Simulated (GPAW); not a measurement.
The system is ZrSeS.

```xyz
3
Lattice="3.7500 0.0000 0.0000 -1.8750 3.2476 0.0000 0.0000 0.0000 6.2348" Properties=species:S:1:pos:R:3 pbc="T T T"
Zr    0.0000    0.0000    0.0780
Se    1.8750    1.0825    4.6972
S     0.0000    2.1651    1.4596
```

The cell comes from a database or a generator and needn't be the stable form of this composition.

Base run:

- Program: GPAW 26.7.0
- Functional: PBEsol
- Potentials or basis: PAW data sets generated in the run's folder for this functional
- Cutoff: 600 eV
- Basis: pw
- k mesh: 7 × 7 × 4
- Occupations: fermi-dirac, width 0.05 eV
- Spin: no spin polarisation

Its results: band gap on the k mesh 0.66 eV, indirect (least direct gap 1.21 eV); pressure -2.6 GPa; largest force 0.200 eV/Å.

The run is repeated on the same cell with these changes: hubbard terms from none to Zr d U = 2 eV. What comes out?

Band gap on the k mesh 0.95 eV, indirect (least direct gap 1.61 eV); pressure -1.0 GPa; largest force 0.018 eV/Å.

The U term pushes filled and empty states of the shell apart.

Caveats: this functional lacks dispersion, which binds the layers, so the pressure and a relaxed spacing across them are unreliable.

A k mesh can miss the band edges.

Not every run made on this cell is shown here.

Wall time of the runs with 3 atoms in the input: PBEsol band structure, 2 min; PBEsol+U band structure, 2 min. They ran on one thread of Arm Neoverse V1. The times give a sense of scale, and aren't a controlled comparison. The hosts were shared with other jobs, which can slow a run.
